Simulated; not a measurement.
Crystal: NbC (Niobocarbide).

```
Nb C
1.0
     0.00000    2.23455    2.23455
     2.23455    0.00000    2.23455
     2.23455    2.23455    0.00000
Nb C
1 1
Direct
  0.00000 0.00000 0.00000
  0.50000 0.50000 0.50000
```

Base run:

```yaml
Program: an electronic-structure code
Functional: PBE
Potentials_or_basis: built-in PAW
Cutoff: "420 eV (not typed: the program's choice for these potentials)"
k_mesh: 10 × 10 × 10
Occupations: fermi-dirac, width 0.05 eV
Spin: no spin polarisation
```

Its results: band gap on the k mesh none (metal or under the smearing width); pressure 3.2 GPa.

Problem. The run is repeated on the same cell with these changes: functional from PBE to LDA. What comes out?

Solution. Band gap on the k mesh none (metal or under the smearing width); pressure -9.0 GPa.

LDA binds more tightly than PBE, so the same cell stands under less pressure.

Caveats: the PAW data sets come from PBE, with cores solved anew for the run's functional, which leaves a small shift of forces and pressure (some runs).

Wall time of the runs with 2 atoms in the input: PBE band structure, 1.9 s; LDA band structure, 2.6 s. They ran on one thread of Intel Xeon at 2.3 GHz. This isn't a like-for-like benchmark. The hosts were shared, so the times are rough. The program was a development build.
